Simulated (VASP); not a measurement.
Wanted: the native input for a VASP 6.6.1 run.

```yaml
Task: single point
Functional: PBE
Potentials_or_basis: VASP PAW PBE potentials, release 64 (Cs_sv, I)
Cutoff: 520 eV
k_mesh: 2 × 2 × 2
Occupations: fermi-dirac, width 0.04 eV
Spin: no spin polarisation
Dipole_correction: no
Further_INCAR_settings: ALGO = Fast; EDIFF = 1e-06; NBANDS = 15
```

The structure of CsI lies in POSCAR:

```
CsI
1.0
    0.0000000000      3.9050812520      3.9050812520
    3.9050812520      0.0000000000      3.9050812520
    3.9050812520      3.9050812520      0.0000000000
Cs I
1 1
Direct
    0.0000000000      0.0000000000      0.0000000000
    0.5000000000      0.5000000000      0.5000000000
```

The cell comes from a database or a generator and needn't be the stable form of this composition.

These files were run (other wordings do the same):

INCAR

```
SYSTEM = CsI
PREC = Accurate
ENCUT = 520
EDIFF = 1E-6
ISMEAR = -1
SIGMA = 0.04
LREAL = .FALSE.
LASPH = .TRUE.
NELM = 60
ALGO = Fast
ISIF = 2
LWAVE = .FALSE.
LCHARG = .TRUE.
GGA = PE
LELF = .TRUE.
LVHAR = .TRUE.
NBANDS = 15
```

KPOINTS

```
Automatic mesh
0
G
  2 2 2
  0 0 0
```

Potentials or basis: VASP PAW PBE potentials, release 64 (Cs_sv, I).

Launch:

```sh
$ cat potpaw_PBE.64/Cs_sv/POTCAR potpaw_PBE.64/I/POTCAR > POTCAR
$ mpirun -np 1 vasp_std > vasp.out
```

Results of the run:

| Item | Value |
| --- | --- |
| Pressure | 0.4 GPa |
| Band gap on the k mesh | 3.87 eV, direct |

Caveat: the k mesh is coarse (spacing up to 0.70 Å⁻¹), so the values aren't converged; spin-orbit coupling is left out, which moves the levels of the heavy elements.

It took 13 s on 1 thread of Intel(R) Xeon(R) Platinum 8488C (Sapphire Rapids), on a shared host, peak memory 0.24 GiB.
